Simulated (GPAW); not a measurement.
The system is Fe.

```xyz
1
Lattice="-1.4430 1.4430 1.4430 1.4430 -1.4430 1.4430 1.4430 1.4430 -1.4430" Properties=species:S:1:pos:R:3 pbc="T T T"
Fe    0.0000    0.0000    0.0000
```

Base run:

- Program: GPAW 26.7.0
- Functional: LDA
- Potentials or basis: PAW data sets generated in the run's folder for this functional
- Cutoff: 450 eV
- Basis: pw
- k mesh: 10 × 10 × 10
- Occupations: fermi-dirac, width 0.05 eV
- Spin: collinear spin, ferromagnetic start
- Starting moments: [4.0] μB

Its results: band gap on the k mesh none (metal or under the smearing width); pressure -29.9 GPa; net moment 2.14 μB per cell; site moments Fe +2.16 μB.

Question: The run is repeated on the same cell with these changes: potentials or basis from PAW data sets generated in the run's folder for this functional to the program's PAW data sets (release 1.2.1) made for this functional; cutoff from 450 eV to 500 eV. What comes out?

Answer: Band gap on the k mesh none (metal or under the smearing width); pressure -27.5 GPa; net moment 2.14 μB per cell; site moments Fe +2.16 μB.

Caveats: the cutoff is short for stress and forces, so pressures can be off by a GPa or more; the pressure on the cell as given is tens of GPa (some runs); so large a pressure means that the cell lies far from this level's equilibrium, or that cutoff or potentials fall short (some runs).

Cost: of two timed runs behind this (LDA single point), the shorter needed 7.3 s of wall time and the longer 11 s, on one thread of Arm Neoverse V1 or Intel Xeon 6975P-C (Granite Rapids). The hosts were shared with other jobs, which can slow a run.
